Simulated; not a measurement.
Computed with DFT, PBE, PAW with the program's default frozen-core files, scalar-relativistic.

Each compound is held at the geometry listed; prototypes and MP cells needn't be known phases (conventional cell, sites, settings):

VP: P6_3/mmc, a = 3.18 Å, b = 3.18 Å, c = 6.22 Å, α = 90.00°, β = 90.00°, γ = 120.00°; V 2a (0.000 0.000 0.000), P 2c (0.333 0.667 0.250); COD 9008921, reported; 13×13×6 k mesh, smearing 0.08 eV, cell moment 0.0 μB from parallel starts
LaNi2P2: I4/mmm, a = 4.01 Å, b = 4.01 Å, c = 9.63 Å, α = 90.00°, β = 90.00°, γ = 90.00°; La 2a (0.000 0.000 0.000), Ni 4d (0.000 0.500 0.250), P 4e (0.000 0.000 0.376); COD 1538578, reported; 8×8×10 k mesh, smearing 0.05 eV, cell moment 0.0 μB from parallel starts
CaFe2P2: I4/mmm, a = 3.85 Å, b = 3.85 Å, c = 9.98 Å, α = 90.00°, β = 90.00°, γ = 90.00°; Ca 2a (0.000 0.000 0.000), Fe 4d (0.000 0.500 0.250), P 4e (0.000 0.000 0.364); COD 7221157, reported; 9×9×11 k mesh, smearing 0.05 eV, cell moment 0.0 μB from parallel starts
YNi2P2: I4/mmm, a = 3.86 Å, b = 3.86 Å, c = 9.33 Å, α = 90.00°, β = 90.00°, γ = 90.00°; Y 2a (0.000 0.000 0.000), Ni 4d (0.000 0.500 0.250), P 4e (0.000 0.000 0.375); COD 1538586, reported, may be off; 9×9×11 k mesh, smearing 0.03 eV, cell moment 0.0 μB from parallel starts

Semilocal functionals give too small gaps and can close them; gaps under 0.4 eV may also close off the mesh.

Spin–orbit coupling is left out, though it moves levels of the heavy atoms by tenths of an eV or more.

**Question.** Order by the Bader charge on P, lowest value first.
A. VP (P6_3/mmc)
B. CaFe2P2 (I4/mmm)
C. LaNi2P2 (I4/mmm)
D. YNi2P2 (I4/mmm)

**Answer.** A (-1.11 e), B (-0.83 e), D (-0.75 e), C (-0.73 e).

Cost: 4 timed runs behind this (inputs of 4 to 5 atoms) took 56 s to 2.7 min of wall time each, on 1 to 2 threads (processor not recorded). The program was a development build.
